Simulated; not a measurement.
**HgTe: stiffness from a series of strains**

```yaml
crystal:
  lattice:
    - [0.00000, 2.92150, 2.92150]
    - [2.92150, 0.00000, 2.92150]
    - [2.92150, 2.92150, 0.00000]
  atoms:
    - { symbol: Hg, position: [0.00000, 0.00000, 0.00000] }
    - { symbol: Te, position: [0.50000, 0.50000, 0.50000] }
```

Atoms are numbered in the order listed.

The cell comes from COD entry 1538296, which wasn't checked; take it as a given geometry.

Spin–orbit coupling is left out, though it moves levels of the heavy atoms by tenths of an eV or more.

Method: DFT, PBEsol, all-electron LAPW, scalar-relativistic.

Numerical set-up: a Γ-centred 12×12×12 k mesh, Fermi–Dirac smearing of 0.08 eV, basis error target 1 meV/atom, no spin polarisation.

The strain is applied along the Cartesian axes of the cell as listed (the other components stay zero). Fractional coordinates are held (clamped ions).

σ is the change of stress from the unstrained cell, whose pressure is 6.07 GPa (positive in compression); in σ tension is positive, so slopes are stress–strain coefficients at that pressure. In a metal the k mesh adds noise.

Only quantities that a quadratic follows smoothly over the whole series are listed; rougher ones are left out.

```tsv
εzz	σzz (GPa)	σxx (GPa)
-0.0200	-3.56	-1.16
0.0000	0.00	0.00
0.0100	1.46	0.55
0.0200	2.73	1.08
```

(1) Fit the series and read off the stiffness at zero strain.

(2) One run, at εzz = -0.0100, is withheld. Predict its row.

## Answers

(1) Least-squares fits y = p0 + p1 x + p2 x² to the rows give σzz (GPa): p1 = 157, p2 = -1000; σxx (GPa): p1 = 56, p2 = -100. So C11 = 157 GPa and C12 = 56 GPa, which gives B = (C11 + 2 C12)/3 = 90 GPa.

(2) The fits give -1.68, -0.57; the run gave -1.66, -0.57.

Time and hardware: 5 timed runs behind this (inputs of 2 atoms) took 31 to 75 s of wall time each (median 64 s), on one thread of Arm Neoverse V1 or Intel Xeon 6975P-C (Granite Rapids). Launch command: `dft run input.yaml --threads 1 --pin off --max-ram 3072MiB --backend cpu --events-out ev --progress --plain --runs-dir out`. The hosts were shared, and the program was a development build.
